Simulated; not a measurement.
The cell is Cs2O2 (Immm) from a database structure; cell and atoms were relaxed with r2SCAN. It is orthorhombic, Immm (No. 71); conventional cell a = 4.316 Å, b = 6.456 Å, c = 7.548 Å, 26.29 Å³ an atom. Around Cs lie 6 O at 2.94–3.13 Å; around O lie 1 O at 1.50 Å and 6 Cs at 2.94–3.13 Å.

```
Cs O
1.0
    -2.15795    3.22787    3.77416
     2.15795   -3.22787    3.77416
     2.15795    3.22787   -3.77416
Cs O
2 2
Direct
  0.25415 0.25415 0.00000
  0.74585 0.74585 0.00000
  0.61592 0.00000 0.61592
  0.38408 0.00000 0.38408
```

3 runs of a plane-wave code on this cell differ in the functional (and in the settings that go with it). Levels are in eV from each run's valence top; v1 is the last filled band, c1 the first empty one.

Run A, mean stress 0.0 GPa (compression positive):
```
point     v4     v3     v2     v1    c1    c2
    Γ  -4.01  -3.96  -0.68   0.00  2.28  2.58
    X  -4.12  -3.70  -0.60  -0.44  2.35  4.22
   F₂  -3.68  -3.61  -0.62  -0.59  2.91  4.28
```

Run B, mean stress -3.2 GPa (compression positive):
```
point     v4     v3     v2     v1    c1    c2
    Γ  -3.93  -3.89  -0.71   0.00  1.60  2.06
    X  -4.09  -3.61  -0.62  -0.44  1.88  3.49
   F₂  -3.59  -3.54  -0.64  -0.61  2.49  3.55
```

Run C, mean stress +1.2 GPa (compression positive):
```
point     v4     v3     v2     v1    c1    c2
    Γ  -3.90  -3.85  -0.69   0.00  1.88  2.19
    X  -4.03  -3.59  -0.60  -0.43  2.08  3.68
   F₂  -3.56  -3.51  -0.62  -0.59  2.68  3.69
```

Question: Match the runs to LDA, PBE, r2SCAN.

Answer: A is r2SCAN, B is LDA, C is PBE. In order of the gap: LDA 1.51, PBE 1.75, r2SCAN 2.13 eV. The stress vanishes for r2SCAN, which relaxed the cell.

No spin polarisation and no zero-point or thermal motion.

The runs are scalar-relativistic, without spin-orbit coupling.

Wall-clock times with 4 atoms in the input: LDA single point, 7 s; PBE band structure, 7.9 s; r2SCAN single point, 15 s; PBE relaxation, 16 s; r2SCAN relaxation, 30 s. They ran on 2 threads of Arm Neoverse V2. Launch command: `dft run input.yaml --threads 2 --pin off --max-ram 2211MiB --backend cpu --events-out ev --progress --plain --runs-dir out`. Each time covers all that its run computed. The hosts were shared, so the times are rough. The program was a development build.
